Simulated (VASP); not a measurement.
Here is a VASP 6.6.1 calculation.

INCAR

```
SYSTEM = PW
  PREC = Accurate
  ENCUT = 300
  EDIFF = 1E-6
  ISMEAR = 1
  SIGMA = 0.1
  LREAL = .False.
  LASPH = .True.
  NELM = 80
  ALGO = Normal
  ISIF = 3
  LWAVE = .False.
  LCHARG = .False.
  GGA = PE
  IBRION = 2
  NSW = 90
  EDIFFG = -0.01
  KPAR = 4
```

KPOINTS

```
regular mesh
0
Gamma
  4 6 3
  0 0 0
```

The input POSCAR:

```
PW
1.0
    5.7170000000      0.0000000000      0.0000000000
    0.0000000000      3.2380000000      0.0000000000
    0.0000000000      0.0000000000      6.2190000000
P W
4 4
Direct
    0.8000000000      0.7500000000      0.6200000000
    0.2000000000      0.2500000000      0.3800000000
    0.7000000000      0.2500000000      0.1200000000
    0.3000000000      0.7500000000      0.8800000000
    0.0000000000      0.7500000000      0.1750000000
    0.0000000000      0.2500000000      0.8250000000
    0.5000000000      0.2500000000      0.6750000000
    0.5000000000      0.7500000000      0.3250000000
```

Potentials or basis: VASP PAW PBE potentials, release 64 (P, W).

Launch:

```sh
$ cat potpaw_PBE.64/P/POTCAR potpaw_PBE.64/W/POTCAR > POTCAR
$ mpirun -np 4 vasp_std > vasp.out
```

**Question.** Predict the relaxed cell.

**Answer.** a = 5.743 Å, b = 3.268 Å, c = 6.229 Å, α = 90.00°, β = 90.00°, γ = 90.00°.

**Question.** Estimate the relaxed volume.

**Answer.** 14.62 Å³/atom.

Final structure:
```
CELL_PARAMETERS angstrom
5.74266 0.00000 0.00000
0.00000 3.26848 0.00000
0.00000 0.00000 6.22935
ATOMIC_POSITIONS crystal
P 0.81560 0.75000 0.56667
P 0.18440 0.25000 0.43333
P 0.68440 0.25000 0.06667
P 0.31560 0.75000 0.93333
W 0.98641 0.75000 0.18764
W 0.01359 0.25000 0.81236
W 0.51359 0.25000 0.68764
W 0.48641 0.75000 0.31236
```

Caveat: the cutoff is under 1.25 times the usual one of these potentials, so pressure, stress and relaxed cells hold a basis-set (Pulay) error. PBE usually gives volumes a little too large and moduli too small.

The PBE cell relaxation behind this (8 atoms in its input) needed 1.9 min (wall time) on 4 MPI ranks of AMD EPYC 7R13 (Zen 3). The host was shared with other jobs.
